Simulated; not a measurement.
MnSe (P63/mmc): majority and minority states

Geometry: a structure from the Materials Project; nothing is relaxed.

Settings: PBE, 10×10×6 k mesh, Fermi–Dirac smearing of 0.05 eV. LAPW is all-electron LAPW. Site moments are integrated in spheres about the atoms.

The run was typed so:

```yaml
crystal:
  lattice:
    - [3.8593697997, 0.0, 0.0]
    - [-1.9296848998, 3.3423122891, 0.0]
    - [0.0, 0.0, 5.972411]
  atoms:
    - { symbol: Mn, position: [0.0, 0.0, 0.0], spin: 4.0 }
    - { symbol: Mn, position: [0.0, 0.0, 0.5], spin: 4.0 }
    - { symbol: Se, position: [0.6666666667, 0.3333333333, 0.25] }
    - { symbol: Se, position: [0.3333333333, 0.6666666667, 0.75] }
magnetization:
  spin_polarized: true
kpoints:
  mp_grid: { grid: [10, 10, 6] }
scf:
  occupations: { method: fermi_dirac, width: 0.05 }
  lower_state_search: "off"
hamiltonian:
  xc: pbe
  pseudopotentials: { kind: all_electron, lapw: { basis_error: 0.001 } }
output:
  forces: true
  stress: true
  eigenvalues: false
  populations: true
  dos: { projected: true, de: 0.1, e_range: [-8, 5] }
```

Command: `dft run input.yaml --threads 2 --pin off --max-ram 6144MiB --backend cpu --events-out ev --progress --plain --runs-dir out`

Problem. Give the density of states by spin, smoothed by a Gaussian of 0.15 eV.

Solution. 
```tsv
E − E_F (eV)	majority (states/eV/cell)	minority (states/eV/cell)
-7.00	0.02	0.00
-6.75	0.26	0.00
-6.50	0.90	0.00
-6.25	1.40	0.15
-6.00	1.70	0.76
-5.75	1.30	1.33
-5.50	1.14	1.62
-5.25	0.95	1.33
-5.00	1.44	1.08
-4.75	2.77	0.91
-4.50	3.51	0.84
-4.25	4.06	1.16
-4.00	2.83	1.41
-3.75	1.37	1.80
-3.50	1.20	2.66
-3.25	2.48	3.00
-3.00	4.65	2.70
-2.75	6.62	1.53
-2.50	4.72	0.80
-2.25	3.16	0.46
-2.00	2.65	0.26
-1.75	2.18	0.13
-1.50	2.06	0.05
-1.25	1.62	0.01
-1.00	1.13	0.05
-0.75	1.34	0.36
-0.50	1.69	0.84
-0.25	1.60	0.99
0.00	1.56	1.05
0.25	1.26	1.51
0.50	0.39	2.60
0.75	0.04	4.58
1.00	0.00	6.38
1.25	0.00	4.83
1.50	0.00	4.64
1.75	0.02	3.54
2.00	0.11	2.36
2.25	0.28	2.48
2.50	0.50	2.38
2.75	0.69	1.21
3.00	0.79	0.28
3.25	0.91	0.19
3.50	1.13	0.31
3.75	1.29	0.51
4.00	1.16	0.82
4.25	0.72	1.03
4.50	0.52	1.09
```
Site moments (μB): Mn1 4.10, Mn2 4.10, Se3 0.08, Se4 0.08. Cell moment 8.65 μB.

Löwdin populations of d and f shells (filled inner shells left out):

```tsv
shell	up	down
Mn1 3d	4.83	0.72
Mn2 3d	4.83	0.72
```

The runs typed with the search for lower states off end where their start leads. These are results for the start and cell typed. The real compound can order otherwise, in a larger cell, or not at all, since semilocal functionals without spin fluctuations often overstate magnetism; near a collapse of the moment, mesh and smearing move it by tens of per cent.

Time and hardware: the run behind this (4 atoms in its input) took 76 s (wall time) on 2 threads of Arm Neoverse V1, with a peak memory of 0.87 GiB. The host was shared, and the program was a development build.
